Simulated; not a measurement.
**Th: a sweep of one setting**

```yaml
crystal:
  lattice:
    - [-2.05500, 2.05500, 2.05500]
    - [2.05500, -2.05500, 2.05500]
    - [2.05500, 2.05500, -2.05500]
  atoms:
    - { symbol: Th, position: [0.00000, 0.00000, 0.00000] }
```

The geometry is COD entry 9008553, unchecked; take it as a test cell.

Spin–orbit coupling is left out, though it moves levels of the heavy atoms by tenths of an eV or more.

All numbers below come from an electronic-structure code, DFT, PBE, all-electron LAPW, scalar-relativistic.

The runs use a Γ-centred 13×13×13 k mesh, Fermi–Dirac smearing of 0.03 eV, basis error target 0.5 meV/atom, no spin polarisation. One setting is then changed at a time.

```csv
k mesh,free energy less the base's (meV/atom),P (GPa),cutoff chosen (eV)
13×13×13 (base),0.0,-3.65,142
3×3×3,3.3,?,142
6×6×6,4.0,?,142
8×8×8,-4.4,-4.26,142
15×15×15,-1.2,-3.26,142
```

Problem. Fill in "P (GPa)" for the row "6×6×6".

Solution. -2.45.

Problem. Give the missing entry: row "3×3×3", column "P (GPa)".

Solution. -6.23.

Time and hardware: 5 timed runs behind this needed 0.67 to 8.1 s of wall time each (median 1.9 s), on one thread (processor not recorded). The program was a development build.
